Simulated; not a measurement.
Notes on WCl₆

```
CELL_PARAMETERS angstrom
3.03625 5.25894 0.00000
-3.03625 5.25894 0.00000
-3.03625 1.75298 5.54585
ATOMIC_POSITIONS crystal
W 0.00000 0.00000 0.00000
Cl 0.37500 0.84000 0.24000
Cl 0.78500 0.13500 0.24000
Cl 0.08000 0.54500 0.24000
Cl 0.62500 0.16000 0.76000
Cl 0.21500 0.86500 0.76000
Cl 0.92000 0.45500 0.76000
```

Level: PBEsol, no spin polarisation; 420 eV; 6×6×6 Γ-centred mesh; cold occupations (width 0.0321 eV); the program, fixed geometry.

(1) Is there a gap, and of what kind?

(2) Which orbitals make up the band edges?

(3) Which atom feels the largest force, and which way?

(4) How is the charge shared?

(5) Is it stable against the elements?

Origin: a database entry at a rescaled volume. Caveats: no spin-orbit coupling, which can shift this gap by tenths of an eV.

## Answers

(1) The gap is 1.79 eV, indirect (the least direct gap found is 1.85 eV). A semilocal functional usually gives too small a gap.

(2) Within 0.7 eV of the edges, the states project mainly on Cl p (99 %) below the gap and on W d (57 %) and Cl p (41 %) above it.

(3) The largest is on Cl3 (and as large on other atoms): 1.37 eV/Å, components (-1.26, -0.02, 0.53). It makes 166° with the line to a nearest neighbour, W1 at 2.23 Å, pointing away from it.

(4) Bader charges in e: W +2.36, Cl -0.39. In the mean W gives up most and Cl takes most.

(5) -0.89 eV an atom against the elements' usual phases (free molecules for gases, crystals otherwise, with no correction for O₂ or N₂), so it is bound against them; other compounds may still compete. Relaxing would lower it.

The run behind this (7 atoms in its input) took 88 s of wall time on one thread (processor not recorded). The program was a development build.
